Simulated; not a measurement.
## Strain response of YSi2Os2

All numbers below come from an electronic-structure code, DFT PBEsol, scalar-relativistic, plane waves, PAW. Settings: 420 eV cutoff, 10×10×4 k-mesh, Gaussian smearing of 0.10 eV, no spin polarisation.

The relaxed crystal:

```
CELL_PARAMETERS angstrom
4.12694 0.00000 0.00000
0.00000 4.12694 0.00000
0.00000 0.00000 9.63787
ATOMIC_POSITIONS crystal
Y 0.00000 0.00000 0.00000
Y 0.50000 0.50000 0.50000
Si 0.00000 0.00000 0.37269
Si 0.50000 0.50000 0.12731
Si 0.50000 0.50000 0.87269
Si 0.00000 0.00000 0.62731
Os 0.00000 0.50000 0.25000
Os 0.50000 0.00000 0.25000
Os 0.50000 0.00000 0.75000
Os 0.00000 0.50000 0.75000
```

Deformation: biaxial strain in the a-b plane, with the length and tilt of c and the atoms relaxed, all within the symmetry that the strain leaves. Energies are extrapolated to zero smearing. Stress is positive in compression, on the Cartesian axes of the cell above. On this cell's mesh the reference holds a stress of up to 0.12 GPa.

Spin–orbit coupling is left out, which can shift energies with elements as heavy as these.

```csv
strain (%),ΔE (meV/atom),a (Å),b (Å),c (Å),σxx (GPa),σyy (GPa),σzz (GPa)
-4.5,58.1,3.941,3.941,10.116,12.79,12.79,0.00
-3.0,26.9,4.003,4.003,9.950,8.14,8.14,0.01
-1.5,6.6,4.065,4.065,9.779,4.47,4.47,-0.01
+0.0,0.0,4.127,4.127,9.638,-0.12,-0.12,0.11
+1.5,7.6,4.189,4.189,9.501,-4.26,-4.26,-0.01
+3.0,26.0,4.251,4.251,9.361,-7.84,-7.84,0.00
+4.5,56.4,4.313,4.313,9.246,-12.09,-12.09,-0.01
```

Cost: 7 runs of about 20 core-minutes in all, on Arm Neoverse V2 (shared hosts).